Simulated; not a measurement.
Li3Au under changes of volume

One of the cells (15.643 Å³/atom); the others are scaled copies at fixed shape and fractional positions:

```
Au Li
1.0
     0.00000    3.15100    3.15100
     3.15100    0.00000    3.15100
     3.15100    3.15100    0.00000
Au Li
1 3
Direct
  0.00000 0.00000 0.00000
  0.50000 0.50000 0.50000
  0.75000 0.75000 0.75000
  0.25000 0.25000 0.25000
```

```yaml
Program: an electronic-structure code
Functional: PBE
Potentials_or_basis: built-in PAW
Cutoff: "420 eV (not typed: the program's choice for these potentials)"
k_mesh: 7 × 7 × 7
Occupations: fermi-dirac, width 0.05 eV
Spin: no spin polarisation
```

```csv
volume (Å³/atom),energy over the lowest point (meV/atom),pressure (GPa)
14.704,5.70,2.3
15.017,2.22,1.4
15.330,0.38,0.6
15.643,0.00,-0.1
15.956,?,?
16.269,3.06,-1.3
16.581,6.25,-1.9
```

Q: What does the run at 15.956 Å³/atom give?

A: Energy over the lowest point 0.94 meV/atom; pressure -0.8 GPa.

Worked out: A Birch-Murnaghan fit of order 3 (a polynomial in V^(-2/3)) to the other rows has its minimum at 15.57 Å³/atom with B0 = V·E''(V) = 34 GPa and B' = 4.2. It gives 0.94 meV/atom at 15.956 Å³/atom, against the run's 0.94, and -dE/dV = -0.8 GPa, against -0.8.

Energies are extrapolated to zero smearing.

Time and hardware: 7 timed runs behind this (PBE single point; inputs of 4 atoms) needed 0.72 to 1.1 s of wall time each (median 0.93 s), on 2 threads of Arm Neoverse V1. Launch command: `dft run input.yaml --threads 2 --pin off --max-ram 5120MiB --backend cpu --events-out ev --progress --plain --runs-dir out`. The hosts were shared, so the times are rough. The program was a development build.
